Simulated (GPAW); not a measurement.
# P2Ru (Pnnm) in GPAW: reference runs

How does P2Ru come out in PBEsol? The cell is run as given.

All numbers are computed with GPAW 26.7.0; they aren't measurements. Logs are shortened: lines on timing, memory, paths and dates and some standing lists are left out, and cuts for length are marked. The log counts tension as positive stress, the text compression.

## 1. The structure

The structure is orthorhombic, space group Pnnm (No. 58). The conventional cell has a = 5.117 Å, b = 5.891 Å, c = 2.871 Å, α = 90.00°, β = 90.00°, γ = 90.00°. Ru (site symmetry 2/m) has 6 P at 2.35 to 2.37 Å as nearest neighbours. Around P (site symmetry m) lie 1 P at 2.23 Å and 3 Ru at 2.35 to 2.37 Å.

## 2. Single point, PBEsol

File run.py:

```python
from ase import Atoms
from ase.dft.bandgap import bandgap
from ase.io import write
from ase.units import Bohr, GPa
from gpaw import GPAW, PW, setup_paths
from gpaw.elf import elf_from_dft_calculation

setup_paths.insert(0, '.')

atoms = Atoms(['Ru', 'Ru', 'P', 'P', 'P', 'P'],
              cell=[[5.1169, 0.0, 0.0],
                    [0.0, 5.8915, 0.0],
                    [0.0, 0.0, 2.8709]],
              scaled_positions=[[0.5, 0.5, 0.5],
                                [0.0, 0.0, 0.0],
                                [0.3383, 0.8727, 0.5],
                                [0.6617, 0.1273, 0.5],
                                [0.8383, 0.6273, 0.0],
                                [0.1617, 0.3727, 0.0]],
              pbc=True)

calc = GPAW(mode=PW(600),
            xc='PBEsol',
            kpts={'size': (5, 5, 9), 'gamma': True},
            occupations={'name': 'fermi-dirac', 'width': 0.05},
            nbands=46,
            convergence={'density': 1e-05, 'energy': 1e-05},
            maxiter=150,
            txt='gpaw.txt')
atoms.calc = calc
energy = atoms.get_potential_energy()
forces = atoms.get_forces()
stress = atoms.get_stress()
calc.write('gs.gpw')
write('result.traj', atoms)
print(f'Energy: {energy:.6f} eV')
print('Forces (eV/A):')
print(forces.round(4))
print('Stress (GPa):', (stress / GPa).round(3))
print('Fermi level:', round(calc.get_fermi_level(), 4), 'eV')
print(f'Gap: {bandgap(calc)[0]:.4f} eV, direct: {bandgap(calc, direct=True)[0]:.4f} eV')

# fields on the real-space grid
write('density.cube', atoms, data=calc.get_pseudo_density() * Bohr**3)
write('potential.cube', atoms, data=calc.get_electrostatic_potential())
write('elf.cube', atoms, data=elf_from_dft_calculation(calc).data)
```

Potentials or basis: PAW data sets generated in the run's folder for this functional, pw.

On the command line:

```console
gpaw-setup -f PBEsol P Ru
OMP_NUM_THREADS=1 python run.py
```

gpaw.txt:

```text
__  _  _
 | _ |_)|_||  |
 |__||  | ||/\| - 26.7.0

Input parameters:
  mode=PW(ecut=600.0),
  convergence={'density': 1e-05, 'energy': 1e-05},
  kpts=MonkhorstPack(size=(5, 5, 9), gamma=True),
  maxiter=150,
  nbands=46,
  occupations=Occupations(name='fermi-dirac', width=0.05),
  xc=XC(name='PBEsol')

Diagonalizing LCAO Hamiltonian
Converting LCAO to pw mode
     .------------.
    /|            |
   / |            |
  /  |   P        |
 *   .---Ru-------.
 |  /     P   P  /
 | /            /
 |/  P         /
 Ru-----------*

Atoms  # Å, Bohr magnetons
|   | symbol |        x |        y |        z |    initial magnetic moments |
|---|--------|----------|----------|----------|-----------------------------|
| 0 |     Ru | 2.558450 | 2.945750 | 1.435450 | ( 0.0000,  0.0000,  0.0000) |
| 1 |     Ru | 0.000000 | 0.000000 | 0.000000 | ( 0.0000,  0.0000,  0.0000) |
| 2 |      P | 1.731047 | 5.141512 | 1.435450 | ( 0.0000,  0.0000,  0.0000) |
| 3 |      P | 3.385853 | 0.749988 | 1.435450 | ( 0.0000,  0.0000,  0.0000) |
| 4 |      P | 4.289497 | 3.695738 | 0.000000 | ( 0.0000,  0.0000,  0.0000) |
| 5 |      P | 0.827403 | 2.195762 | 0.000000 | ( 0.0000,  0.0000,  0.0000) |

Unit cell  # Å
| periodic |        x |        y |        z |  lengths |    angles |
|----------|----------|----------|----------|----------|-----------|
|      yes | 5.116900 | 0.000000 | 0.000000 | 5.116900 | 90.000000 |
|      yes | 0.000000 | 5.891500 | 0.000000 | 5.891500 | 90.000000 |
|      yes | 0.000000 | 0.000000 | 2.870900 | 2.870900 | 90.000000 |

Number of symmetries: 4
Symmetry operations  # r_c * U_cc + t_c -> r_c
|   | kind |            matrix            |
|---|------|------------------------------|
| 0 |  E   |  1, 0, 0,  0, 1, 0,  0, 0, 1 |
| 1 |  σ   |  1, 0, 0,  0, 1, 0,  0, 0,-1 |
| 2 |  C2  | -1, 0, 0,  0,-1, 0,  0, 0, 1 |
| 3 |  i   | -1, 0, 0,  0,-1, 0,  0, 0,-1 |

BZ-sampling:
  Number of BZ points: 225
  Number of IBZ points: 65

  Monkhorst-Pack size: [5, 5, 9]
  Monkhorst-Pack shift: [0, 0, 0]

K-points  # in reciprocal-cell coordinates
|     |                                coordinates |     weight |
|-----|--------------------------------------------|------------|
|   0 | (  0.00000000,   0.00000000,   0.00000000) | 0.00444444 |
|   1 | (  0.00000000,   0.00000000,   0.11111111) | 0.00888889 |
|   2 | (  0.00000000,   0.00000000,   0.22222222) | 0.00888889 |
|   3 | (  0.00000000,   0.00000000,   0.33333333) | 0.00888889 |
|   4 | (  0.00000000,   0.00000000,   0.44444444) | 0.00888889 |
|   5 | (  0.00000000,   0.20000000,   0.00000000) | 0.00888889 |
|   6 | (  0.00000000,   0.20000000,   0.11111111) | 0.01777778 |
|   7 | (  0.00000000,   0.20000000,   0.22222222) | 0.01777778 |
|   8 | (  0.00000000,   0.20000000,   0.33333333) | 0.01777778 |
|   9 | (  0.00000000,   0.20000000,   0.44444444) | 0.01777778 |
| ... |                                            |            |
|  64 | (  0.40000000,   0.40000000,   0.44444444) | 0.01777778 |

Plane wave coefficients: 2917
Cutoff: 600.0 eV

Spin-components: 1 (collinear spins)
Bands:           46
Projectors:      32
Spin-degeneracy: 2
Datatype:        complex128

Parallelization:
  kpt:    1
  domain: 1
  band:   1

Density:
  Valence electrons: 52.0
  Components: 1
  Grid points: [30 35 18]
  Charge: 0.0  # |e|

Potential:
  Grid points: [30 35 18]

species:
  Ru:
    name:    Ruthenium
    Z:       44.0
    valence: 16
    core:    28
    charge:  0.0  # [|e|]
    compensation charges:
      type: gauss
      rc: 0.39  # [Å]
      lmax: 2
    cutoffs:
      filter: 2.16  # [Å]
      core: 1.30  # [Å]
    projectors
    | kind |    occ | energy [eV] | rcut [Å] |
    |------|--------|-------------|----------|
    |   4s |  2.000 |     -76.260 |    1.281 |
    |   5s |  1.000 |      -4.265 |    1.281 |
    |   4p |  6.000 |     -46.387 |    1.286 |
    |   5p |  0.000 |      -0.866 |    1.286 |
    |   4d |  7.000 |      -5.218 |    1.254 |
    |    d |        |      21.994 |    1.254 |

    Using partial waves for Ru as LCAO basis

  P:
    name:    Phosphorus
    Z:       15.0
    valence: 5
    core:    10
    charge:  0.0  # [|e|]
    compensation charges:
      type: gauss
      rc: 0.30  # [Å]
      lmax: 2
    cutoffs:
      filter: 1.69  # [Å]
      core: 1.81  # [Å]
    projectors
    | kind |    occ | energy [eV] | rcut [Å] |
    |------|--------|-------------|----------|
    |   3s |  2.000 |     -13.916 |    0.953 |
    |   3p |  3.000 |      -5.479 |    0.953 |
    |    s |        |      13.296 |    0.953 |
    |    p |        |      21.732 |    0.953 |
    |    d |        |       0.000 |    0.953 |

    Using partial waves for P as LCAO basis

Reference energy: -283511.644463  # eV

eigensolver:
[... 26 lines left out ...]
convergence criteria:
- Maximum integral of absolute [dens]ity change: 1e-05 electrons / valence electron
- Maximum [total energy] change in last 3 cyles: 1e-05 eV / valence electron
- Maximum integral of absolute [eigenst]ate change: 4e-08 eV^2 / valence electron
maximum number of iterations: 150

SCF iterations
|iter     | |      energy | eigst |  dens |
|---------|-|-------------|-------|-------|
|iter:   1| |  -49.163965 | +0.63 |       |
|iter:   2| |  -49.148765 | -1.43 | -1.08 |
|iter:   3| |  -48.294520 | -1.13 | -1.10 |
|iter:   4| |  -47.901367 | -1.86 | -1.45 |
|iter:   5| |  -47.938804 | -2.63 | -1.81 |
|iter:   6| |  -47.858312 | -3.19 | -1.90 |
|iter:   7| |  -47.854949 | -3.75 | -2.35 |
|iter:   8| |  -47.854873 | -5.15 | -2.91 |
|iter:   9| |  -47.854880c| -6.35 | -3.54 |
|iter:  10| |  -47.854880c| -7.73c| -4.27 |
|iter:  11| |  -47.854880c| -8.02c| -4.77 |
|iter:  12| |  -47.854880c| -8.43c| -5.24c|

Converged in 12 steps
Energy contributions relative to reference atoms: (reference = -283511.644463)

Energy contributions:
  Kinetic:          18.610934
  Coulomb:         -22.793579
  Zero:             -0.492498
  External:          0.000000
  Xc:              -43.179695
  Entropy:          -0.000082
  Spinorbit:         0.000000
  ----------------------------
  Free energy:     -47.854921
  Extrapolated:    -47.854880

dipole moment: (-17.924306, -20.637701, -25.582193)  # |e|*Ang

Fermi level: 9.928
Eigenvalues  # (at kpt = [0.000, 0.000, 0.000])
| band index |      eig [eV] | occ [0-2] |
|------------|---------------|-----------|
|          0 |       -62.484 |     2.000 |
|        ... |               |           |
|         18 |         6.841 |     2.000 |
|         19 |         7.433 |     2.000 |
|         20 |         7.694 |     2.000 |
|         21 |         7.767 |     2.000 |
|         22 |         8.541 |     2.000 |
|         23 |         8.927 |     2.000 |
[... 8 lines left out ...]
|         32 |        16.359 |     0.000 |
|         33 |        16.558 |     0.000 |
|        ... |               |           |
|         45 |        23.579 |     0.000 |

Gap: 0.627 eV
Transition (v -> c):
  (s=0, k=61, n=25, [0.40, 0.40, 0.11]) -> (s=0, k=2, n=26, [0.00, 0.00, 0.22])
Direct/indirect transitions are different
Direct gap: 0.979 eV
Transition at: (s=0, k=7, n=25, [0.00, 0.20, 0.22])

Forces  # eV/Ang
|        x |        y |       z |
|----------|----------|---------|
|  0.00000 |  0.00000 | 0.00000 |  # Ru   0
|  0.00000 |  0.00000 | 0.00000 |  # Ru   1
| -0.09269 | -0.13031 | 0.00000 |  # P    2
|  0.09269 |  0.13031 | 0.00000 |  # P    3
| -0.09275 |  0.13034 | 0.00000 |  # P    4
|  0.09275 | -0.13034 | 0.00000 |  # P    5

Stress tensor  # eV/Ang^3
|        x |        y |        z |
|----------|----------|----------|
| 0.008855 | 0.000000 | 0.000000 |
| 0.000000 | 0.012713 | 0.000000 |
| 0.000000 | 0.000000 | 0.008993 |

# Writing to gs.gpw (mode='')
```

stdout:

```text
Energy: -47.854880 eV
Forces (eV/A):
[[ 0.      0.      0.    ]
 [ 0.      0.      0.    ]
 [-0.0927 -0.1303  0.    ]
 [ 0.0927  0.1303  0.    ]
 [-0.0928  0.1303  0.    ]
 [ 0.0928 -0.1303  0.    ]]
Stress (GPa): [1.419 2.037 1.441 0.    0.    0.   ]
Fermi level: 9.9282 eV
Gap: 0.6267 eV, direct: 0.9787 eV
```

Wall time 3.6 min (1 thread of Arm Neoverse V1, shared host); peak memory 0.35 GiB.

What came out:

```yaml
Free_energy: -47.8549 eV
Pressure: -1.6 GPa
Largest_force: 0.160 eV/Å
Band_gap_on_the_k_mesh: 0.63 eV, indirect (least direct gap 0.98 eV)
```

Forces in eV/Å, atoms in the order of the input:
```
Ru   0.000  0.000  0.000
Ru   0.000  0.000  0.000
P   -0.093 -0.130  0.000
P    0.093  0.130  0.000
P   -0.093  0.130  0.000
P    0.093 -0.130  0.000
```

Stress tensor (GPa, compression positive):
```
-1.42  0.00  0.00
 0.00 -2.04  0.00
 0.00  0.00 -1.44
```

Caveat: an odd mesh through Γ misses points on the zone boundary, where band edges often lie.
